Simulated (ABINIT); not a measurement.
# B2Ru (Pmmn) in ABINIT: band structure with PBEsol

Aim: the band structure of B2Ru with PBEsol.

All numbers are computed with ABINIT 10.8.3 (patched build); they aren't measurements. Logs are shortened: lines on timing, memory, paths and dates and some standing lists are left out, and cuts for length are marked. The log counts tension as positive stress, the text compression.

## Step 1: The structure

Symmetry: Pmmn, No. 59, orthorhombic system. Conventional cell: a = 2.865 Å, b = 4.645 Å, c = 4.045 Å, α = 90.00°, β = 90.00°, γ = 90.00°. Ru (site symmetry mm2) has 8 B at 2.16 to 2.25 Å as nearest neighbours. B (site symmetry m) is surrounded by 3 B at 1.77 to 1.90 Å.

## Step 2: Band structure, PBEsol

run.abi reads:

```
# Datasets: ground state, then fixed potential
ndtset 2

# Pseudopotentials
pp_dirpath "./"
pseudos "Ru.GGA_PBE-JTH.xml, B.GGA_PBE-JTH.xml"

# Structure
acell 3*1.0 Angstrom
rprim
     2.8650000000     0.0000000000     0.0000000000
     0.0000000000     4.6450000000     0.0000000000
     0.0000000000     0.0000000000     4.0450000000
ntypat 2
znucl 44 5
natom 6
typat 1 1 2 2 2 2
xcart
     2.7070326735     4.3888889244     1.1527064799
     0.0000000000     0.0000000000     6.4912356943
     2.7070326735     6.0654444936     4.8844790493
     2.7070326735     2.7123333553     4.8844790493
     0.0000000000     1.6765555691     2.7594631249
     0.0000000000     7.1012222797     2.7594631249
chkprim 0
chksymtnons 0
tolsym 1.0e-6

# Plane-wave basis
ecut 15.0
pawecutdg 30.0
pawxcdev 0

# Exchange and correlation
ixc -116133

# Bands and occupations
occopt 3
tsmear 0.05 eV

# SCF cycle
nstep 100

# Output
iomode 3
prtwf 0
prteig 0
prtebands 0
enunit 1
prtden1 1

# Dataset 1
kptopt1 1
ngkpt1 9 6 7
nshiftk1 1
shiftk1 0.0 0.0 0.0
nband1 27
tolvrs1 1.0e-9

# Dataset 2: bands along G-X-S-Y-G-Z-U-R-T-Z
iscf2 -2
getden2 1
nband2 33
nbdbuf2 4
tolwfr2 1.0e-11
kptopt2 -9
ndivsm2 5
prteig2 1
kptbounds2
     0.0000000000     0.0000000000     0.0000000000
    -0.5000000000     0.0000000000     0.0000000000
    -0.5000000000     0.0000000000    -0.5000000000
     0.0000000000     0.0000000000    -0.5000000000
     0.0000000000     0.0000000000     0.0000000000
     0.0000000000    -0.5000000000     0.0000000000
    -0.5000000000    -0.5000000000     0.0000000000
    -0.5000000000    -0.5000000000    -0.5000000000
     0.0000000000    -0.5000000000    -0.5000000000
     0.0000000000    -0.5000000000     0.0000000000
```

Potentials or basis: JTH PAW PBE v2.0.

Launch:

```sh
$ abinit run.abi > log 2>&1
```

run.abo:

```text
.Version 10.8.3 of ABINIT
 DATASET    1 : space group Pm m n (# 59); Bravais oP (primitive ortho.)
================================================================================
 Values of the parameters that define the memory need for DATASET  1.
     intxc =       0    ionmov =       0      iscf =      17    lmnmax =      18
     lnmax =       6     mgfft =      32  mpssoang =       3    mqgrid =    3001
     natom =       6  nloc_mem =       2    nspden =       1   nspinor =       1
    nsppol =       1      nsym =       8    n1xccc =       1    ntypat =       2
    occopt =       3   xclevel =       2
       mpw =        1026          nfft =       19200          nkpt =          80
 PAW method is used; the additional fine FFT grid is defined by:
   mgfftf=        45    nfftf =     54000
================================================================================
================================================================================

 DATASET    2 : space group Pm m n (# 59); Bravais oP (primitive ortho.)
================================================================================
 Values of the parameters that define the memory need for DATASET  2.
     intxc =       0    ionmov =       0      iscf =      -2    lmnmax =      18
     lnmax =       6     mgfft =      32  mpssoang =       3    mqgrid =    3001
     natom =       6  nloc_mem =       2    nspden =       1   nspinor =       1
    nsppol =       1      nsym =       8    n1xccc =       1    ntypat =       2
    occopt =       3   xclevel =       2
       mpw =        1034          nfft =       19200          nkpt =          62
 PAW method is used; the additional fine FFT grid is defined by:
   mgfftf=        45    nfftf =     54000
================================================================================
================================================================================

--------------------------------------------------------------------------------
------------- Echo of variables that govern the present computation ------------
--------------------------------------------------------------------------------
 -outvars: echo values of preprocessed input variables --------
            acell      1.8897261259E+00  1.8897261259E+00  1.8897261259E+00 Bohr
              amu      1.01070000E+02  1.08110000E+01
          chkprim           0
      chksymtnons           0
             ecut      1.50000000E+01 Hartree
           enunit           1
           getden1          0
           getden2          1
[... 1132 lines left out ...]
    2     -0.00000000049290    -0.00000000079928     3.43501399769332
    3      1.43249999950710     3.20969499939158     2.58475499826918
    4      1.43249999950710     1.43530499900987     2.58475499826918
    5     -0.00000000049290     0.88719499939158     1.46024499903361
    6     -0.00000000049290     3.75780499900987     1.46024499903361
 length scales=  1.889726125908  1.889726125908  1.889726125908 bohr
              =  1.000000000000  1.000000000000  1.000000000000 angstroms
 Eigenvalues (   eV  ) for nkpt=  62  k points:
 kpt#   1, nband= 33, wtk=  1.00000, kpt=  0.0000  0.0000  0.0000 (reduced coord)
 -61.77988  -61.74873  -32.09745  -32.05805  -31.86901  -31.63276  -31.57837  -31.51280
  -2.26780    1.72863    2.87075    5.01115    5.36806    6.52039    7.26538    7.72065
   7.84181    8.58928    8.68210    9.49507    9.94779   10.60209   11.70263   13.45833
  15.53448   16.03064   16.09430   16.72432   17.73671   19.25107   19.26975   19.93543
  22.12648
 kpt#   2, nband= 33, wtk=  1.00000, kpt= -0.0625  0.0000  0.0000 (reduced coord)
 -61.77857  -61.74801  -32.09594  -32.05742  -31.86542  -31.63366  -31.58957  -31.52547
  -2.20745    1.77160    2.90512    5.07215    5.44485    6.45079    7.15421    7.68711
   7.79783    8.44005    8.60633    9.47558    9.93794   10.71959   11.73883   13.44588
  15.52490   15.81979   16.20277   16.79926   17.62556   19.35366   19.43198   20.11700
  22.20902
 kpt#   3, nband= 33, wtk=  1.00000, kpt= -0.1250  0.0000  0.0000 (reduced coord)
 -61.77480  -61.74600  -32.09165  -32.05571  -31.85494  -31.63651  -31.62127  -31.56149
  -2.02829    1.89637    3.00695    5.21202    5.66221    6.25388    6.87355    7.57803
   7.67133    8.04796    8.43198    9.40990    9.94080   11.02349   11.85917   13.39988
  15.43409   15.48157   16.36728   17.01814   17.38565   19.35553   19.86880   20.81334
[... 341 lines left out ...]
  14.34188   14.34189   16.75122   16.75122   19.20833   19.20835   20.14898   20.14899
  21.68877
 kpt#  61, nband= 33, wtk=  1.00000, kpt=  0.0000 -0.5000 -0.0833 (reduced coord)
 -61.76433  -61.76428  -32.09090  -32.09085  -31.73932  -31.73929  -31.54561  -31.54558
  -0.83531   -0.83528    4.34258    4.34260    6.37338    6.37340    7.69710    7.69717
   8.30880    8.30881    8.65793    8.65794    9.61076    9.61082   13.80080   13.80081
  14.28999   14.29000   16.52678   16.52679   19.58192   19.58194   20.24751   20.24751
  21.36503
 kpt#  62, nband= 33, wtk=  1.00000, kpt=  0.0000 -0.5000  0.0000 (reduced coord)
 -61.76434  -61.76429  -32.09014  -32.09010  -31.73957  -31.73953  -31.54565  -31.54561
  -0.88276   -0.88273    4.39757    4.39759    6.32188    6.32191    7.65170    7.65177
   8.38989    8.38991    8.79300    8.79302    9.52414    9.52421   13.90370   13.90372
  14.27027   14.27028   16.43794   16.43795   19.76174   19.76176   20.28668   20.28669
  21.20546

== END DATASET(S) ==============================================================
================================================================================

 -outvars: echo values of variables after computation  --------
            acell      1.8897261259E+00  1.8897261259E+00  1.8897261259E+00 Bohr
           etotal1    -2.0285409015E+02
            fcart1     1.5541955587E-29 -0.0000000000E+00  5.3806746892E-03
                      -3.1083911173E-30 -0.0000000000E+00 -5.3806746892E-03
                       6.2167822346E-30  9.2664937153E-03 -2.3220269314E-03
                       1.5541955587E-30 -9.2664937153E-03 -2.3220269314E-03
                      -7.7709777933E-30  9.2664937153E-03  2.3220269314E-03
                      -1.2433564469E-29 -9.2664937153E-03  2.3220269314E-03
            rprim      2.8650000000E+00  0.0000000000E+00  0.0000000000E+00
                       0.0000000000E+00  4.6450000000E+00  0.0000000000E+00
                       0.0000000000E+00  0.0000000000E+00  4.0450000000E+00
           strten1     2.1173977734E-04  8.3462640815E-05  1.3369808902E-04
                       0.0000000000E+00  0.0000000000E+00  0.0000000000E+00
           xangst      1.4324999995E+00  2.3224999992E+00  6.0998599961E-01
                      -4.9290165824E-10 -7.9927570854E-10  3.4350139977E+00
                       1.4324999995E+00  3.2096949994E+00  2.5847549983E+00
                       1.4324999995E+00  1.4353049990E+00  2.5847549983E+00
                      -4.9290165824E-10  8.8719499939E-01  1.4602449990E+00
                      -4.9290165824E-10  3.7578049990E+00  1.4602449990E+00
             xred      4.9999999983E-01  4.9999999983E-01  1.5079999990E-01
                      -1.7204246361E-10 -1.7207227310E-10  8.4919999943E-01
                       4.9999999983E-01  6.9099999987E-01  6.3899999957E-01
                       4.9999999983E-01  3.0899999979E-01  6.3899999957E-01
                      -1.7204246361E-10  1.9099999987E-01  3.6099999976E-01
                      -1.7204246361E-10  8.0899999979E-01  3.6099999976E-01
 Calculation completed.
```

Wall time 2.4 min (1 thread of Arm Neoverse V2, shared host); peak memory 0.16 GiB.

What came out:

| Item | Value |
| --- | --- |
| Free energy | -5519.9410 eV |
| Pressure | -4.2 GPa |
| Largest force | 0.491 eV/Å |
| Band gap on the k mesh | none (metal or under the smearing width) |

Forces on the atoms (eV/Å):
```
Ru   0.000  0.000  0.277
Ru   0.000  0.000 -0.277
B    0.000  0.477 -0.119
B    0.000 -0.477 -0.119
B    0.000  0.477  0.119
B    0.000 -0.477  0.119
```

Levels at the corners of the path, in eV from the Fermi level:
| point | band 19 | band 20 | band 21 | band 22 | band 23 | band 24 | band 25 | band 26 |
| --- | --- | --- | --- | --- | --- | --- | --- | --- |
| Γ | -3.03 | -2.22 | -1.76 | -1.11 | -0.01 | 1.75 | 3.82 | 4.32 |
| X | -2.22 | -2.22 | 0.57 | 0.57 | 1.67 | 1.67 | 1.72 | 1.72 |
| S | -3.02 | -3.02 | -0.22 | -0.22 | -0.16 | -0.16 | 1.11 | 1.11 |
| Y | -2.50 | -2.32 | -1.91 | -1.88 | -0.73 | 0.81 | 2.88 | 4.21 |
| Γ | -3.03 | -2.22 | -1.76 | -1.11 | -0.01 | 1.75 | 3.82 | 4.32 |
| Z | -2.92 | -2.92 | -2.19 | -2.19 | 2.19 | 2.19 | 2.56 | 2.56 |
| U | -3.69 | -3.69 | -0.31 | -0.31 | 1.40 | 1.40 | 3.42 | 3.42 |
| R | -3.16 | -3.16 | -2.36 | -2.36 | 0.94 | 0.94 | 1.06 | 1.06 |
| T | -2.70 | -2.70 | -1.34 | -1.34 | 0.29 | 0.29 | 2.80 | 2.80 |
| Z | -2.92 | -2.92 | -2.19 | -2.19 | 2.19 | 2.19 | 2.56 | 2.56 |

Caveat: the PAW data sets were made with another functional, which shifts forces and pressure a little; the atomic spheres overlap.

## Step 3: For comparison

An earlier run on the cell as given: functional PBEsol; potentials or basis JTH PAW PBE v2.0; cutoff 408 eV; k mesh 9 × 6 × 7; occupations fermi-dirac, width 0.05 eV; no spin polarisation.

* Pressure: -4.2 GPa
* Largest force: 0.491 eV/Å
* Band gap on the k mesh: none (metal or under the smearing width)
